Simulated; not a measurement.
GdRh: levels along high-symmetry lines

```yaml
crystal:
  lattice:
    - [3.43500, 0.00000, 0.00000]
    - [0.00000, 3.43500, 0.00000]
    - [0.00000, 0.00000, 3.43500]
  atoms:
    - { symbol: Gd, position: [0.00000, 0.00000, 0.00000] }
    - { symbol: Rh, position: [0.50000, 0.50000, 0.50000] }
```

Atoms are numbered in the order listed.

The cell is COD entry 1523669, as deposited and not checked against the literature; nothing was relaxed.

Semilocal functionals without a Hubbard term describe localised f shells poorly; where the shell is localised, the real material differs.

The magnetic state is the one reached from the start moments; no search over orders was made, so it needn't be the ground state.

Spin–orbit coupling is left out, though it moves levels of the heavy atoms by tenths of an eV or more.

Computed with DFT, PBE, all-electron LAPW, scalar-relativistic.

Numerical set-up: a Γ-centred 10×10×10 k mesh, Fermi–Dirac smearing of 0.05 eV, basis error target 1 meV/atom, spin-polarised from start moments Gd1 7 μB, ending with a cell moment of 7.00 μB.

Points in fractions of the reciprocal vectors of this cell: Γ (0, 0, 0), X (0, 0.5, 0), M (0.5, 0.5, 0), R (0.5, 0.5, 0.5). The path joins them by straight lines in the order Γ–X–M–Γ–R–X–R–M; legs that retrace an earlier one aren't tabulated. Energies are in eV from the Fermi level.

List the spin-down levels at Γ between -20 and 6 eV.

-19.59 (×3), -5.55, -3.83 (×2), -1.67 (×3), 1.03 (×3), 1.06 (×3), 1.17, 2.61 (×2).

List the spin-up levels at M between -20 and 6 eV.

-4.18, -4.17 (×2), -4.08 (×3), -4.01, -4.00, -3.79, -2.66 (×2), -0.62, 0.15, 2.21 (×2), 2.69, 5.38 (×2).

List the spin-down levels at M between -20 and 6 eV.

-19.45, -4.02, -3.59, -2.58 (×2), -0.74, 0.24, 0.81 (×2), 1.05 (×3), 1.24, 1.25, 2.94 (×2), 3.35.

What is the band gap?

none: bands cross the Fermi level, a metal.

Time and hardware: the run behind this (2 atoms in its input) took 1.9 min of wall time on one thread of Arm Neoverse V1. Launch command: `dft run input.yaml --threads 1 --pin off --max-ram 3072MiB --backend cpu --events-out ev --progress --plain --runs-dir out`. The host was shared with other jobs. The program was a development build.
